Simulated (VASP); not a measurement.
# TiSe2 (P-3m1) in VASP: further runs, part 3 of 3

VASP 6.6.1.

### 4 Relaxation of cell and atoms, RPBE+D3

The COD entry that gives the cell may itself be a prediction, so a difference from it is no test against experiment.

File INCAR:

```
PREC     = Accurate       # precision mode
ENCUT    = 600            # plane-wave cutoff, eV
EDIFF    = 1E-6           # SCF threshold, eV
ISMEAR   = -1             # smearing method
SIGMA    = 0.05           # smearing width, eV
LREAL    = False          # projectors in reciprocal space
LASPH    = True           # aspherical terms in the spheres
NELM     = 80             # most SCF steps
ALGO     = Fast           # electronic algorithm
ISIF     = 3              # what is computed and relaxed
LWAVE    = False          # write WAVECAR
LCHARG   = False          # write CHGCAR
GGA      = RP             # functional
IVDW     = 11             # dispersion correction
IBRION   = 2              # ionic algorithm
NSW      = 60             # ionic steps
EDIFFG   = -0.01          # ionic threshold
```

File KPOINTS:

```
Automatic mesh
0
Gamma
  9 9 5
```

File POSCAR:

```
TiSe2
1.0
    3.5360000000      0.0000000000      0.0000000000
   -1.7680000000      3.0622658278      0.0000000000
    0.0000000000      0.0000000000      6.0040000000
Se Ti
2 1
Direct
    0.6666666667      0.3333333333      0.7448000000
    0.3333333333      0.6666666667      0.2552000000
    0.0000000000      0.0000000000      0.0000000000
```

Potentials or basis: VASP PAW PBE potentials, release 64 (Se, Ti_sv).

Started as:

```console
$ cat potpaw_PBE.64/Se/POTCAR potpaw_PBE.64/Ti_sv/POTCAR > POTCAR
$ mpirun -np 1 vasp_std > vasp.out
```

OUTCAR:

```text
PREC = Accurate
   ENCUT = 600
   EDIFF = 1E-6
   ISMEAR = -1
   LREAL = False
   LASPH = True
   NELM = 80
   ISIF = 3
   GGA = RP
   IVDW = 11
   IBRION = 2
   NSW = 60
   EDIFFG = -0.01
 IVDW          = 11

 ion  position               nearest neighbor table
   1  0.667  0.333  0.745-   3 2.55   3 2.55   3 2.55
   2  0.333  0.667  0.255-   3 2.55   3 2.55   3 2.55
   3  0.000  0.000  0.000-   1 2.55   2 2.55   1 2.55   2 2.55   1 2.55   2 2.55

  LATTYP: Found a hexagonal cell.
 ALAT       =     3.5360000000
 C/A-ratio  =     1.6979638009

  Lattice vectors:

 A1 = (   3.5360000000,   0.0000000000,   0.0000000000)
 A2 = (  -1.7680000000,   3.0622658278,   0.0000000000)
 A3 = (   0.0000000000,   0.0000000000,   6.0040000000)

Analysis of symmetry for initial positions (statically):
=====================================================================
 Subroutine PRICEL returns:
 Original cell was already a primitive cell.

 Routine SETGRP: Setting up the symmetry group for a
 hexagonal supercell.

 Subroutine GETGRP returns: Found 12 space group operations
 (whereof 12 operations were pure point group operations)
 out of a pool of 24 trial point group operations.

The static configuration has the point symmetry D_3d.

Analysis of symmetry for dynamics (positions and initial velocities):
=====================================================================
 Subroutine PRICEL returns:
 Original cell was already a primitive cell.

 Routine SETGRP: Setting up the symmetry group for a
 hexagonal supercell.

 Subroutine GETGRP returns: Found 12 space group operations
 (whereof 12 operations were pure point group operations)
 out of a pool of 24 trial point group operations.

The dynamic configuration has the point symmetry D_3d.

 Subroutine INISYM returns: Found 12 space group operations
 (whereof 12 operations are pure point group operations),
 and found     1 'primitive' translations

----------------------------------------------------------------------------------------

                                     Primitive cell

  volume of cell :      65.0123

  direct lattice vectors                    reciprocal lattice vectors
     3.536000000  0.000000000  0.000000000     0.282805430  0.163277791  0.000000000
    -1.768000000  3.062265828  0.000000000     0.000000000  0.326555582  0.000000000
     0.000000000  0.000000000  6.004000000     0.000000000  0.000000000  0.166555630

  length of vectors
     3.536000000  3.536000000  6.004000000     0.326555582  0.326555582  0.166555630

  position of ions in fractional coordinates (direct lattice)
     0.666666667  0.333333333  0.744800000
     0.333333333  0.666666667  0.255200000
     0.000000000  0.000000000  0.000000000

  ion indices of the primitive-cell ions
   primitive index   ion index
                 1           1
                 2           2
                 3           3

----------------------------------------------------------------------------------------

 KPOINTS: Automatic mesh

Automatic generation of k-mesh.
 Grid dimensions read from file:
 generate k-points for:    9    9    5

 Generating k-lattice:

  Cartesian coordinates                     Fractional coordinates (reciprocal lattice)
     0.031422826  0.018141977  0.000000000     0.111111111  0.000000000  0.000000000
     0.000000000  0.036283954  0.000000000     0.000000000  0.111111111  0.000000000
     0.000000000  0.000000000  0.033311126     0.000000000  0.000000000  0.200000000

  Length of vectors
     0.036283954  0.036283954  0.033311126

  Shift w.r.t. Gamma in fractional coordinates (k-lattice)
     0.000000000  0.000000000  0.000000000

 Subroutine IBZKPT returns following result:
 ===========================================

 Found     50 irreducible k-points:

 Following reciprocal coordinates:
            Coordinates               Weight
  0.000000  0.000000  0.000000      1.000000
  0.111111 -0.000000  0.000000      6.000000
  0.222222  0.000000  0.000000      6.000000
  0.333333 -0.000000  0.000000      6.000000
  0.444444  0.000000  0.000000      6.000000
  0.111111  0.111111  0.000000      6.000000
[... 16 lines left out ...]
  0.222222  0.111111  0.200000     12.000000
 -0.111111  0.333333  0.200000     12.000000
 [... further k-points ...]
   k-points           NKPTS =     50   k-points in BZ     NKDIM =     50   number of bands    NBANDS=     16
   number of dos      NEDOS =    301   number of ions     NIONS =      3
   total plane-waves  NPLWV =  37632
   dimension x,y,z NGX =    28 NGY =   28 NGZ =   48
   dimension x,y,z NGXF=    56 NGYF=   56 NGZF=   96
   ions per type =               2   1
   NGX,Y,Z   is equivalent  to a cutoff of  13.16, 13.16, 13.29 a.u.
   NGXF,Y,Z  is equivalent  to a cutoff of  26.33, 26.33, 26.58 a.u.
 SYSTEM =  unknown system
   PREC   = accura    normal or accurate (medium, high low for compatibility)
   ISTART =      0    job   : 0-new  1-cont  2-samecut
   ICHARG =      2    charge: 1-file 2-atom 10-const
   ISPIN  =      1    spin polarized calculation?
   LNONCOLLINEAR =      F non collinear calculations
   LSORBIT =      F    spin-orbit coupling
   LASPH  =      T    aspherical Exc in radial PAW
   ENCUT  =  600.0 eV  44.10 Ry    6.64 a.u.   7.06  7.06 11.99*2*pi/ulx,y,z
   NELM   =     80;   NELMIN=  2; NELMDL= -5     # of ELM steps
   EDIFF  = 0.1E-05   stopping-criterion for ELM
   LREAL  =      F    real-space projection
   EDIFFG = -.1E-01   stopping-criterion for IOM
   NSW    =     60    number of steps for IOM
   IBRION =      2    ionic relax: 0-MD 1-quasi-New 2-CG
   NFREE  =      1    steps in history (QN), initial steepest desc. (CG)
   ISIF   =      3    stress and relaxation
   ISYM   =      2    0-nonsym 1-usesym 2-fastsym
   POTIM  = 0.5000    time-step for ionic-motion
   TEBEG  =    0.0;   TEEND  =   0.0 temperature during run
   PSTRESS=    0.0 pullay stress
   NELECT =      24.0000    total number of electrons
   NUPDOWN=      -1.0000    fix difference up-down
   EMIN   =  10.00;   EMAX   =-10.00  energy-range for DOS
   EFERMI =   0.00;   METHOD = LEGACY
   ISMEAR =    -1;   SIGMA  =   0.05  broadening in eV -4-tet -1-fermi 0-gaus
   EFERMI_NEDOS =   21; number of points for ismear=-14 and -15
   IALGO  =     68    algorithm
   IMIX   =      4    mixing-type and parameters
     AMIX     =   0.40;   BMIX     =  1.00
     AMIX_MAG =   1.60;   BMIX_MAG =  1.00
  volume/ion in A,a.u.               =      21.67       146.24
  Fermi-wavevector in a.u.,A,eV,Ry     =   1.174393  2.219280 18.765127  1.379198
  Thomas-Fermi vector in A             =   2.310790
   LORBIT       =      0    0 simple, 1 ext, 2 COOP (PROOUT), +10 PAW based schemes
   GGA     = RP    functional components
   LHFCALC =     F    Hartree Fock is set to
   AEXX    =    0.0000 exact exchange contribution
   IVDW    =    11    specifies the selected vdW correction
   LEPSILON=     F    determine dielectric tensor
   LRPA    =     F    only Hartree local field effects (RPA)
 conjugate gradient relaxation of ions
 non-spin polarized calculation
 RMM-DIIS sequential band-by-band and
  energy-cutoff  :      600.00
  volume of cell :       65.01
 maximum number of plane-waves:      2193
   NGX = 15   NGY = 15   NGZ = 23

--------------------------------------- Ionic step        1  -------------------------------------------

 number of electron      24.0000001 magnetization

 Free energy of the ion-electron system (eV)
  ---------------------------------------------------
  ext. energy  EPLUGINS =         0.00000000
  ---------------------------------------------------
  free energy    TOTEN  =       -17.05038487 eV

  energy without entropy =      -17.04389579  energy(sigma->0) =      -17.04714033

------------------------ aborting loop because EDIFF is reached ----------------------------------------

 Edisp (eV)   -1.34209

 E8    (eV) :    -0.3056
[... 108 lines left out ...]
  FREE ENERGIE OF THE ION-ELECTRON SYSTEM (eV)
  ---------------------------------------------------
  free  energy   TOTEN  =       -18.3987138245 eV

  energy  without entropy=      -18.3919862765  energy(sigma->0) =      -18.39535005

[... ionic steps 4 to 7 ...]

--------------------------------------- Ionic step        8  -------------------------------------------

 number of electron      23.9999998 magnetization

------------------------ aborting loop because EDIFF is reached ----------------------------------------
[... 77 lines left out ...]
--------------------------------------- Ionic step       10  -------------------------------------------

 number of electron      23.9999998 magnetization

 Free energy of the ion-electron system (eV)
  ---------------------------------------------------
  ext. energy  EPLUGINS =         0.00000000
  ---------------------------------------------------
  free energy    TOTEN  =       -17.08389133 eV

  energy without entropy =      -17.07709765  energy(sigma->0) =      -17.08049449

 E-fermi :   4.6552     XC(G=0):  -9.7203

 val. band max:        4.6415517884   @ k =   0.4444   0.0000   0.4000
 cond. band min:       4.6818086762   @ k =   0.1111  -0.0000   0.0000
 fundamental gap:      0.0402568878
 Fermi energy:         4.6551811953

 k-point     1 :       0.0000    0.0000    0.0000
  band No.  band energies     occupation
      1     -53.1758      2.00000
      2     -29.3197      2.00000
      3     -29.3154      2.00000
      4     -29.3154      2.00000
      5      -9.1640      2.00000
      6      -7.8281      2.00000
[... 433 lines left out ...]
      3     -29.3299      2.00000
      4     -29.3087      2.00000
      5      -8.3240      2.00000
      6      -7.6507      2.00000
[... 8 lines left out ...]
     15       6.3817      0.00000
     16       7.0837      0.00000

 [... further k-points ...]

------------------------ aborting loop because EDIFF is reached ----------------------------------------

 Edisp (eV)   -1.31554

 E8    (eV) :    -0.3019
[... 26 lines left out ...]
  FREE ENERGIE OF THE ION-ELECTRON SYSTEM (eV)
  ---------------------------------------------------
  free  energy   TOTEN  =       -18.3994349822 eV

  energy  without entropy=      -18.3926413053  energy(sigma->0) =      -18.39603814

 reached required accuracy - stopping structural energy minimisation
```

Wall time 4.5 min (1 thread of Intel Xeon 6975P-C (Granite Rapids), shared host); peak memory 0.24 GiB.

What came out:

```
Free energy                            : -18.3994 eV
Relaxed volume                         : 22.23 Å³/atom
Relaxed cell                           : a = 3.558 Å, b = 3.558 Å, c = 6.084 Å, α = 90.00°, β = 90.00°, γ = 120.00°
Space group after relaxing (to 0.05 Å) : P-3m1 (No. 164)
Energy gained by relaxing              : 2.3 meV/atom
Ionic steps                            : 10
Pressure after relaxing                : 0.0 GPa
Largest force after relaxing           : 0.009 eV/Å
Band gap on the k mesh                 : none (metal or under the smearing width)
Dispersion energy per atom             : -0.439 eV
```

Forces in eV/Å, atoms in the order of the input:
```
Se   0.000  0.000  0.009
Se   0.000  0.000 -0.009
Ti   0.000  0.000  0.000
```

The path:
```tsv
step	energy change (eV)	largest force (eV/Å)	pressure (GPa)	volume (Å³)
1	0.0000	0.1762	1.70	65.01
2	0.0000	0.2562	-1.43	67.20
3	-0.0062	0.0437	0.00	66.09
4	-0.0062	0.0373	0.08	66.05
5	-0.0064	0.0290	0.13	66.13
6	-0.0066	0.0019	0.10	66.34
7	-0.0067	0.0098	0.00	66.46
8	-0.0068	0.0225	-0.11	66.60
9	-0.0068	0.0185	-0.11	66.62
10	-0.0070	0.0092	-0.03	66.69
```

Final structure:
```
Se Ti
1.0
     3.55771    0.00000    0.00000
    -1.77886    3.08107    0.00000
     0.00000    0.00000    6.08402
Se Ti
2 1
Direct
  0.66667 0.33333 0.74626
  0.33333 0.66667 0.25374
  0.00000 0.00000 0.00000
```

Caveat: the PAW data sets were made with another functional, which shifts forces and pressure a little. Zero-point motion and thermal expansion aren't in these numbers.

### 5 Relaxation of cell and atoms, RPBE+D3(BJ)

File INCAR:

```
ALGO = Normal
EDIFF = 1E-7
EDIFFG = -0.01
ENCUT = 600
GGA = RP
IBRION = 2
ISIF = 3
ISMEAR = -1
IVDW = 12
LASPH = True
LCHARG = False
LREAL = False
LWAVE = False
NELM = 60
NSW = 60
PREC = Accurate
SIGMA = 0.05
```

File KPOINTS:

```
k-points
0
Gamma
  9 9 5
```

POSCAR is that of step 4.

Started as:

```console
$ cat potpaw_PBE.64/Se/POTCAR potpaw_PBE.64/Ti_sv/POTCAR > POTCAR
$ mpirun -np 1 vasp_std > vasp.out
```

Wall time 5.4 min (1 thread of Intel Xeon 6975P-C (Granite Rapids), shared host); peak memory 0.25 GiB.

Results (log left out):

```yaml
Free_energy: -23.9467 eV
Relaxed_volume: 15.70 Å³/atom
Relaxed_cell: a = 3.152 Å, b = 3.152 Å, c = 5.473 Å, α = 90.00°, β = 90.00°, γ = 120.00°
Space_group_after_relaxing_to_0.05_Å: P-3m1 (No. 164)
Energy_gained_by_relaxing: 351.0 meV/atom
Ionic_steps: 17
Pressure_after_relaxing: 0.0 GPa
Band_gap_on_the_k_mesh: none (metal or under the smearing width)
Dispersion_energy_per_atom: -2.846 eV
```

Forces on the atoms (eV/Å):
```
Se   0.000  0.000 -0.003
Se   0.000  0.000  0.003
Ti   0.000  0.000  0.000
```

Step by step:
| step | energy change (eV) | largest force (eV/Å) | pressure (GPa) | volume (Å³) |
| --- | --- | --- | --- | --- |
| 1 | 0.0000 | 0.3198 | -13.59 | 65.01 |
| 2 | -0.1812 | 3.9590 | 17.48 | 49.17 |
| 3 | -0.4948 | 1.7788 | -0.18 | 55.41 |
| 4 | -0.7764 | 1.3059 | -0.47 | 52.27 |
| 5 | -0.9132 | 0.5664 | 0.24 | 48.67 |
| 6 | -0.9136 | 0.5011 | 0.37 | 48.36 |
| 7 | -1.0031 | 0.0668 | -1.71 | 47.93 |
| 8 | -1.0331 | 0.3627 | -2.74 | 47.55 |
| 9 | -0.9907 | 0.3496 | 7.76 | 44.84 |
| 10 | -1.0498 | 0.1092 | 0.59 | 46.60 |
| 11 | -1.0498 | 0.1025 | 0.68 | 46.58 |
| 12 | -1.0527 | 0.0562 | 0.05 | 46.98 |
| 13 | -1.0528 | 0.0473 | -0.06 | 47.06 |
| 14 | -1.0529 | 0.0154 | 0.21 | 47.03 |
| 15 | -1.0529 | 0.0026 | 0.17 | 47.04 |
| 16 | -1.0530 | 0.0023 | -0.12 | 47.15 |
| 17 | -1.0530 | 0.0025 | 0.00 | 47.10 |

Final structure:
```
Se Ti
1.0
     3.15240    0.00000    0.00000
    -1.57620    2.73006    0.00000
     0.00000    0.00000    5.47311
Se Ti
2 1
Cartesian
  1.5762 0.9100 3.8511
  0.0000 1.8200 1.6220
  0.0000 0.0000 0.0000
```

Levels at points of the mesh, in eV from the Fermi level:
| k point | band 9 | band 10 | band 11 | band 12 | band 13 | band 14 | band 15 | band 16 |
| --- | --- | --- | --- | --- | --- | --- | --- | --- |
| (0.00, 0.00, 0.00) | -1.80 | 0.05 | 1.01 | 1.01 | 1.19 | 1.67 | 1.67 | 3.55 |

Caveat: the volume moved by over 15 % at a fixed basis, so the end points are rough; the PAW data sets were made with another functional, which shifts forces and pressure a little; the volume moved by -28 % from the deposited cell, more than functionals usually miss.

### 6 For comparison

An earlier run on the cell as given: functional PBE; potentials or basis VASP PAW PBE potentials, release 64 (Se, Ti_sv); cutoff 520 eV; k mesh 9 × 9 × 5; occupations fermi-dirac, width 0.05 eV; no spin polarisation.

- Pressure: 1.6 GPa
- Largest force: 0.089 eV/Å
- Band gap on the k mesh: none (metal or under the smearing width)

### 7 Summary

```tsv
task	level	potentials or basis	cell	cutoff (eV)	smearing	other keys	gap on the mesh (eV)	pressure (GPa)	relaxed volume (Å³/atom)	largest force (eV/Å)
electron localisation function	TPSS+D3	VASP PAW PBE potentials, release 64 (Se_GW, Ti_sv_GW)	as given	550	methfessel-paxton 0.1 eV	ISMEAR = 1; SIGMA = 0.1; ALGO = Fast	none	-1.3	-	0.12
single point	PBE	VASP PAW PBE potentials, release 64 (Se, Ti_sv)	as given	520	gaussian 0.02 eV	-	none	1.5	-	0.09
relaxation of cell and atoms	RPBE+D3	VASP PAW PBE potentials, release 64 (Se, Ti_sv)	relaxed	600	fermi-dirac 0.05 eV	-	none	0.0	22.23	0.01
relaxation of cell and atoms	RPBE+D3(BJ)	VASP PAW PBE potentials, release 64 (Se, Ti_sv)	relaxed	600	fermi-dirac 0.05 eV	-	none	0.0	15.70	-
single point	PBE	VASP PAW PBE potentials, release 64 (Se, Ti_sv)	as given	520	fermi-dirac 0.05 eV	-	none	1.6	-	0.09
```

Alike in all rows: no spin polarisation; k mesh 9 × 9 × 5.

Caveats: the PAW data sets were made with another functional, which shifts forces and pressure a little (some runs); this functional lacks dispersion, which binds the layers, so the pressure and a relaxed spacing across them are unreliable (some runs); the volume moved by over 15 % at a fixed basis, so the end points are rough (some runs); the volume moved by -28 % from the deposited cell, more than functionals usually miss (some runs).

Absolute energies hang on the potentials; compare differences alone.
